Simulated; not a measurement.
**17O NMR of the central transition in SiO₂**

Cell: a Materials Project structure (computed, not necessarily an observed phase), taken as it stands.

```cif
data_SiO2
_symmetry_space_group_name_H-M 'P2_12_12_1'
_symmetry_Int_Tables_number 19
_cell_length_a 6.8759
_cell_length_b 7.0117
_cell_length_c 7.0126
_cell_angle_alpha 90.000
_cell_angle_beta 90.000
_cell_angle_gamma 90.000
loop_
_atom_site_label
_atom_site_type_symbol
_atom_site_symmetry_multiplicity
_atom_site_Wyckoff_symbol
_atom_site_fract_x
_atom_site_fract_y
_atom_site_fract_z
Si1 Si 4 a 0.7507 0.7436 0.6951
Si2 Si 4 a 0.0077 0.5551 0.9956
O9 O 4 a 0.0587 0.1800 0.6863
O11 O 4 a 0.5754 0.8037 0.8357
O12 O 4 a 0.6897 0.0791 0.0605
O15 O 4 a 0.1769 0.9303 0.4362
```

One atom of each set is listed.

All values are calculated (DFT, PBE, plane waves and PAW, scalar-relativistic, 420 eV cutoff, Γ-centred 4×4×4 k-points, Fermi–Dirac smearing 0.02 eV), not measured.

17O has I = 5/2 and Q = -25.58 mb (Pyykkö 2018); at 7.05 T its Larmor frequency is ν₀ = 40.7 MHz. Only the quadrupole interaction is simulated: positions count from each site's isotropic chemical shift, and J coupling is left out, as are shift anisotropy and dipolar coupling, which fast spinning averages.

Task: What does the 17O spectrum (fast magic-angle spinning) show for each site?

Result: 

| site | first shell | C_Q (MHz) | η | P_Q (MHz) | δ_QIS (ppm) | breadth (kHz) |
| --- | --- | --- | --- | --- | --- | --- |
| O9 | 2 Si at 1.61 Å, angle 142° | -5.64 | 0.20 | 5.67 | -117 | 10.7 |
| O11 | 2 Si at 1.61 Å, angle 146° | -5.75 | 0.15 | 5.77 | -121 | 11.0 |
| O12 | 2 Si at 1.61 Å, angle 142° | -5.64 | 0.18 | 5.67 | -116 | 10.7 |
| O15 | 2 Si at 1.61 Å, angle 146° | -5.76 | 0.16 | 5.79 | -121 | 11.1 |

δ_QIS = −(ν_Q²/30ν₀²)[I(I+1) − 3/4](1 + η²/3) × 10⁶ ppm with ν_Q = 3|C_Q|/[2I(2I−1)]; it falls as 1/B₀² in ppm, and the breadth as 1/B₀ in kHz.

At O9, O11, O12 and O15 V_zz runs parallel to the line that joins its two neighbours (within 1°) in each case.

At this cell the principal stresses reach 5 GPa in size with PBE, which can matter for small gradients. The largest force is 0.3 eV/Å, so the atoms aren't at the calculated equilibrium and relaxing them would move these values.

Cost: the run behind this (24 atoms in its input) needed 2.2 min (wall time) on one thread of Arm Neoverse V1. The command was `dft run input.yaml --threads 1 --pin off --max-ram 2560MiB --backend cpu --events-out ev --progress --plain --runs-dir out`. The host was shared with other jobs. The program was a development build.
